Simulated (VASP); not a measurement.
# MgTe: A learned difference between two levels of theory, by structures for the difference

MgTe, F-43m (no. 216), 24 atoms in the cell. PBE, delta-learned machine-learned force field; PAW potentials Te, Mg (PBE set).

| Structures for the difference | Force error with the learned difference (meV/Å) | Force error of the base level alone (meV/Å) | Time for a frame with the difference (s) | Time for a frame at the target level (s) | Time (s) |
|---|---|---|---|---|---|
| 8 | 41.2 | 11.4 | 5.3 | 66.8 | 1098 |
| 30 | 80.4 | 11.4 | 5.3 | 56.8 | 2797 |

## Input of the first row

INCAR.step1:
```
SYSTEM = MgTe
  PREC = Normal
  ENCUT = 260
  EDIFF = 1E-6
  ISMEAR = 0
  SIGMA = 0.05
  ALGO = Normal
  LREAL = Auto
  LASPH = .True.
  NELM = 80
  NELMIN = 4
  LWAVE = .False.
  LCHARG = .False.
  GGA = PE
  KPAR = 2
  NCORE = 4
  IBRION = 11
  ISIF = 2
  NSW = 8
  ISYM = 0
```

INCAR.step2, as INCAR.step1 but for:
```
- PREC = Normal
- ENCUT = 260
- LREAL = Auto
+ PREC = Accurate
+ ENCUT = 320
+ LREAL = .False.
```

INCAR.step3:
```
SYSTEM = MgTe
  ML_LMLFF = .True.
  ML_MODE = select
  ML_ICRITERIA = 0
  ML_CTIFOR = 0.002
  LWAVE = .False.
  LCHARG = .False.
```

INCAR.step4:
```
SYSTEM = MgTe
  ML_LMLFF = .True.
  ML_MODE = refit
  LWAVE = .False.
  LCHARG = .False.
```

INCAR.step7:
```
SYSTEM = MgTe
  PREC = Normal
  ENCUT = 260
  EDIFF = 1E-6
  ISMEAR = 0
  SIGMA = 0.05
  ALGO = Normal
  LREAL = Auto
  LASPH = .True.
  NELM = 80
  NELMIN = 4
  LWAVE = .False.
  LCHARG = .False.
  GGA = PE
  KPAR = 2
  NCORE = 4
  IBRION = 11
  ISIF = 2
  NSW = 8
  ISYM = 0
  ML_LMLFF = .True.
  ML_MODE = delta
  ML_OUTPUT_MODE = 1
```

KPOINTS.step1:
```
k-points
0
Monkhorst-Pack
  2 2 1
```

KPOINTS.step2:
```
k-points
0
Monkhorst-Pack
  4 4 2
```

KPOINTS.step3:
```
k-points
0
Gamma
  1 1 1
```

POSCAR.fr.step1:
```
  0.126519841583    0.124639570194    0.077062966364
  0.125694716895    0.124533269225    0.420313216685
  0.127882194647    0.128244564620    0.746648814665
  0.110779604524    0.633701371176    0.091178525641
  0.142289474971    0.610740856023    0.419789723081
  0.131297451105    0.612087595324    0.750565443993
  0.625420524606    0.122037492889    0.081947918994
  0.618245336615    0.125440530612    0.418775566553
  0.625962792000    0.113337593368    0.757299459451
  0.623980228398    0.631418308531    0.079743042079
  0.633960915069    0.613497791678    0.414158263453
  0.619243976683    0.624346171190    0.747951059314
  0.004085648087    0.990657702600    0.997598158952
  0.007143154377    0.998463297707    0.325294510157
  0.001652474652    0.998860225832    0.662762383697
  0.989938257055    0.504736202385    0.002005934072
  0.002695542999    0.505467906984    0.329796345005
  0.012594122335    0.487432405727    0.665060471370
  0.511002180227    0.004239900300    0.995192968792
  0.505852600568    0.001446748210    0.341901969658
  0.501594189339    0.991860886578    0.665785849521
  0.498423044607    0.497312289096    0.009356887947
  0.507485064301    0.494652082023    0.326168242975
  0.508376674402    0.499553358132    0.661285052274

  0.133718083928    0.122460938766    0.082885448962
  0.119439399988    0.127015011454    0.399958532144
  0.117745572789    0.122953492157    0.758922624906
  0.115728245887    0.645338312168    0.084765382403
  0.162638466503    0.598492735317    0.422665010389
  0.122225211030    0.626122213700    0.756312670965
  0.646080991212    0.131514859645    0.083068823488
  0.631728663041    0.119725414168    0.409040749252
  0.647297602791    0.110454194043    0.749970651842
  0.638062750501    0.636857454298    0.074705451641
  0.632734359080    0.613906041752    0.409484000220
  0.616323952562    0.623036724136    0.748692890876
  0.998897347696    0.023940368993    0.995212482726
  0.997899678780    0.976695087650    0.339081273862
  0.028730263898    0.985240892747    0.662349083122
  0.016666458341    0.505300219206    0.004522074157
  0.020504685384    0.498809543225    0.341331870330
  0.982241085636    0.511220143342    0.680086609170
  0.511698675289    0.000552967412    0.001244513875
  0.494762700645    0.975732384916    0.329065002446
  0.510254789433    0.007628145203    0.661774545252
  0.489796148428    0.516232726790    0.003010749103
  0.528236112882    0.488856646115    0.319989319552
  0.512435175918    0.470463010799    0.655002981714

  0.118558756733    0.145049352631    0.112299539609
  0.116041869986    0.127272963636    0.448505055909
  0.128660379579    0.150664204112    0.766249250639
  0.146603997883    0.650957752503    0.100526808473
  0.138251866651    0.610672777094    0.444003238792
  0.142602782210    0.634537228332    0.779332490458
  0.625360720018    0.120572218743    0.113844737704
  0.633719973361    0.124048875347    0.445313821986
  0.629097491180    0.165173468718    0.765298505596
  0.635670154464    0.639794709229    0.102831474164
  0.676189924038    0.625284874045    0.424500224826
  0.629786786533    0.676086953998    0.764868434959
  0.984884950273    0.022393122538    0.017032498505
  0.025487799088    0.973488468223    0.356385214066
  0.993390281954    0.025015983492    0.688173250229
  0.009462768990    0.509641055685    0.031980546458
  0.057347965809    0.472440464692    0.336887802646
  0.005615005105    0.522574703753    0.682693311068
  0.497122796409    0.022884530063    0.009672844829
  0.492820004502    0.027142732249    0.360418223295
  0.486310685108    0.039311673256    0.701086936552
  0.518325346905    0.499186830121    0.021968164818
  0.508627215884    0.491340528782    0.363777695743
  0.502639597292    0.542045028142    0.683139262003

[... 45 lines left out ...]
  0.440016566919    0.036012917598    0.691949604757
  0.487981185711    0.428720411313    0.044547589045
  0.474853408121    0.541586153293    0.334966857315
  0.493694030866    0.505916632353    0.695495209596

  0.072811996921    0.131357044806    0.114296187194
  0.088136870611    0.102455798157    0.458172422039
  0.065780274100    0.140919653151    0.780436205478
  0.122326655990    0.621013677254    0.120118241234
  0.147394050778    0.587910823674    0.456195552618
  0.110000953319    0.611510440313    0.799210776510
  0.589637509564    0.114853482103    0.131883545151
  0.680252371064    0.043591202272    0.452815123002
  0.565995673990    0.101879429501    0.822608412229
  0.628796779758    0.616583245396    0.140732291508
  0.603672270397    0.591661534681    0.478865437750
  0.574789276218    0.659855594849    0.811054288813
  0.980819981594    0.993999517150    0.026279560420
  0.030425273105    0.943123369224    0.360796929399
  0.939591342394    0.991548580515    0.722923312284
  0.982342498272    0.498830215721    0.039294059181
  0.990854263794    0.454543873587    0.370252401943
  0.966293464491    0.567347735407    0.687730093723
  0.448866403414    0.991004707748    0.065744992319
  0.452098207732    0.003083689304    0.382561240719
  0.424446645705    0.015734716184    0.722457822412
  0.488900828770    0.483104286130    0.059735721307
  0.498559531944    0.425134260918    0.421322402365
  0.486885144536    0.468226228961    0.741419548275

  0.071618886800    0.140606647502    0.128932101024
  0.070977295525    0.102701653315    0.494896902982
  0.088256117603    0.095618942958    0.807127171253
  0.139295566531    0.642145524620    0.142015158587
  0.116036583934    0.587329022714    0.471682320594
  0.070792868075    0.650026677007    0.804957888888
  0.613959938631    0.149762072539    0.096369627572
  0.639713412231    0.076237197889    0.471853169397
  0.538024324880    0.154501358697    0.821943255336
  0.628472963629    0.602015288106    0.153076576115
  0.632396638839    0.552287940377    0.479847679482
  0.613126237691    0.656770940432    0.788535694372
  0.959404734361    0.989762070893    0.048250525917
  0.028819786066    0.972187835889    0.376759577726
  0.898435816441    0.002165172757    0.746995407960
  0.028581712600    0.498735625539    0.055298524439
  0.013639769831    0.466952139115    0.384163900042
  0.981179223606    0.496599770610    0.730298747184
  0.447879720173    0.963620236856    0.079566359503
  0.458096313614    0.933993195605    0.431799770963
  0.457773602932    0.025671288108    0.705433591043
  0.496698812825    0.530200531904    0.045528872239
  0.497221657198    0.432735234397    0.404814031337
  0.449795875173    0.555201290868    0.713300772717
```

POSCAR.fr.step2:
```
  0.126519841583    0.124639570194    0.077062966364
  0.125694716895    0.124533269225    0.420313216685
  0.127882194647    0.128244564620    0.746648814665
  0.110779604524    0.633701371176    0.091178525641
  0.142289474971    0.610740856023    0.419789723081
  0.131297451105    0.612087595324    0.750565443993
  0.625420524606    0.122037492889    0.081947918994
  0.618245336615    0.125440530612    0.418775566553
  0.625962792000    0.113337593368    0.757299459451
  0.623980228398    0.631418308531    0.079743042079
  0.633960915069    0.613497791678    0.414158263453
  0.619243976683    0.624346171190    0.747951059314
  0.004085648087    0.990657702600    0.997598158952
  0.007143154377    0.998463297707    0.325294510157
  0.001652474652    0.998860225832    0.662762383697
  0.989938257055    0.504736202385    0.002005934072
  0.002695542999    0.505467906984    0.329796345005
  0.012594122335    0.487432405727    0.665060471370
  0.511002180227    0.004239900300    0.995192968792
  0.505852600568    0.001446748210    0.341901969658
  0.501594189339    0.991860886578    0.665785849521
  0.498423044607    0.497312289096    0.009356887947
  0.507485064301    0.494652082023    0.326168242975
  0.508376674402    0.499553358132    0.661285052274

  0.133718083928    0.122460938766    0.082885448962
  0.119439399988    0.127015011454    0.399958532144
  0.117745572789    0.122953492157    0.758922624906
  0.115728245887    0.645338312168    0.084765382403
  0.162638466503    0.598492735317    0.422665010389
  0.122225211030    0.626122213700    0.756312670965
  0.646080991212    0.131514859645    0.083068823488
  0.631728663041    0.119725414168    0.409040749252
  0.647297602791    0.110454194043    0.749970651842
  0.638062750501    0.636857454298    0.074705451641
  0.632734359080    0.613906041752    0.409484000220
  0.616323952562    0.623036724136    0.748692890876
  0.998897347696    0.023940368993    0.995212482726
  0.997899678780    0.976695087650    0.339081273862
  0.028730263898    0.985240892747    0.662349083122
  0.016666458341    0.505300219206    0.004522074157
  0.020504685384    0.498809543225    0.341331870330
  0.982241085636    0.511220143342    0.680086609170
  0.511698675289    0.000552967412    0.001244513875
  0.494762700645    0.975732384916    0.329065002446
  0.510254789433    0.007628145203    0.661774545252
  0.489796148428    0.516232726790    0.003010749103
  0.528236112882    0.488856646115    0.319989319552
  0.512435175918    0.470463010799    0.655002981714

  0.118558756733    0.145049352631    0.112299539609
  0.116041869986    0.127272963636    0.448505055909
  0.128660379579    0.150664204112    0.766249250639
  0.146603997883    0.650957752503    0.100526808473
  0.138251866651    0.610672777094    0.444003238792
  0.142602782210    0.634537228332    0.779332490458
  0.625360720018    0.120572218743    0.113844737704
  0.633719973361    0.124048875347    0.445313821986
  0.629097491180    0.165173468718    0.765298505596
  0.635670154464    0.639794709229    0.102831474164
  0.676189924038    0.625284874045    0.424500224826
  0.629786786533    0.676086953998    0.764868434959
  0.984884950273    0.022393122538    0.017032498505
  0.025487799088    0.973488468223    0.356385214066
  0.993390281954    0.025015983492    0.688173250229
  0.009462768990    0.509641055685    0.031980546458
  0.057347965809    0.472440464692    0.336887802646
  0.005615005105    0.522574703753    0.682693311068
  0.497122796409    0.022884530063    0.009672844829
  0.492820004502    0.027142732249    0.360418223295
  0.486310685108    0.039311673256    0.701086936552
  0.518325346905    0.499186830121    0.021968164818
  0.508627215884    0.491340528782    0.363777695743
  0.502639597292    0.542045028142    0.683139262003

[... 45 lines left out ...]
  0.440016566919    0.036012917598    0.691949604757
  0.487981185711    0.428720411313    0.044547589045
  0.474853408121    0.541586153293    0.334966857315
  0.493694030866    0.505916632353    0.695495209596

  0.072811996921    0.131357044806    0.114296187194
  0.088136870611    0.102455798157    0.458172422039
  0.065780274100    0.140919653151    0.780436205478
  0.122326655990    0.621013677254    0.120118241234
  0.147394050778    0.587910823674    0.456195552618
  0.110000953319    0.611510440313    0.799210776510
  0.589637509564    0.114853482103    0.131883545151
  0.680252371064    0.043591202272    0.452815123002
  0.565995673990    0.101879429501    0.822608412229
  0.628796779758    0.616583245396    0.140732291508
  0.603672270397    0.591661534681    0.478865437750
  0.574789276218    0.659855594849    0.811054288813
  0.980819981594    0.993999517150    0.026279560420
  0.030425273105    0.943123369224    0.360796929399
  0.939591342394    0.991548580515    0.722923312284
  0.982342498272    0.498830215721    0.039294059181
  0.990854263794    0.454543873587    0.370252401943
  0.966293464491    0.567347735407    0.687730093723
  0.448866403414    0.991004707748    0.065744992319
  0.452098207732    0.003083689304    0.382561240719
  0.424446645705    0.015734716184    0.722457822412
  0.488900828770    0.483104286130    0.059735721307
  0.498559531944    0.425134260918    0.421322402365
  0.486885144536    0.468226228961    0.741419548275

  0.071618886800    0.140606647502    0.128932101024
  0.070977295525    0.102701653315    0.494896902982
  0.088256117603    0.095618942958    0.807127171253
  0.139295566531    0.642145524620    0.142015158587
  0.116036583934    0.587329022714    0.471682320594
  0.070792868075    0.650026677007    0.804957888888
  0.613959938631    0.149762072539    0.096369627572
  0.639713412231    0.076237197889    0.471853169397
  0.538024324880    0.154501358697    0.821943255336
  0.628472963629    0.602015288106    0.153076576115
  0.632396638839    0.552287940377    0.479847679482
  0.613126237691    0.656770940432    0.788535694372
  0.959404734361    0.989762070893    0.048250525917
  0.028819786066    0.972187835889    0.376759577726
  0.898435816441    0.002165172757    0.746995407960
  0.028581712600    0.498735625539    0.055298524439
  0.013639769831    0.466952139115    0.384163900042
  0.981179223606    0.496599770610    0.730298747184
  0.447879720173    0.963620236856    0.079566359503
  0.458096313614    0.933993195605    0.431799770963
  0.457773602932    0.025671288108    0.705433591043
  0.496698812825    0.530200531904    0.045528872239
  0.497221657198    0.432735234397    0.404814031337
  0.449795875173    0.555201290868    0.713300772717
```

6 further input files aren't shown.

Commands (each step's output is kept before the next begins):
```
cat potpaw_PBE.64/Te/POTCAR potpaw_PBE.64/Mg/POTCAR > POTCAR
# POSCAR.fr: 7 further structures after the one in POSCAR, taken evenly from ML_AB
cp INCAR.step1 INCAR
cp KPOINTS.step1 KPOINTS
cp POSCAR.step1 POSCAR
mpirun -np 8 vasp_std < POSCAR.fr > vasp.out
# POSCAR.fr: 7 further structures after the one in POSCAR, taken evenly from ML_AB
cp INCAR.step2 INCAR
cp KPOINTS.step2 KPOINTS
mpirun -np 8 vasp_std < POSCAR.fr > vasp.out
# ML_AB written from the two interactive runs: energies, forces and stresses of the target level less those of the base level
cp INCAR.step3 INCAR
cp KPOINTS.step3 KPOINTS
cp POSCAR.step3 POSCAR
mpirun -np 8 vasp_gam > vasp.out
cp ML_ABN ML_AB
cp INCAR.step4 INCAR
mpirun -np 8 vasp_gam > vasp.out
# POSCAR.test: 7 further structures after the one in POSCAR, taken evenly from XDATCAR of a force-field run
cp INCAR.step1 INCAR
cp KPOINTS.step1 KPOINTS
cp POSCAR.step5 POSCAR
mpirun -np 8 vasp_std < POSCAR.test > vasp.out
# POSCAR.test: 7 further structures after the one in POSCAR, taken evenly from XDATCAR of a force-field run
cp INCAR.step2 INCAR
cp KPOINTS.step2 KPOINTS
mpirun -np 8 vasp_std < POSCAR.test > vasp.out
cp ML_FFN ML_FF
# POSCAR.test: 7 further structures after the one in POSCAR, taken evenly from XDATCAR of a force-field run
cp INCAR.step7 INCAR
cp KPOINTS.step1 KPOINTS
mpirun -np 8 vasp_std < POSCAR.test > vasp.out
```

Changes of the last row against the first:
```
(steps 1 and 2)
- NSW = 8
+ NSW = 30
```

VASP 6.6.1 took 1098 s on 8 cores (Intel Xeon 6975P-C (Granite Rapids)), a shared host.
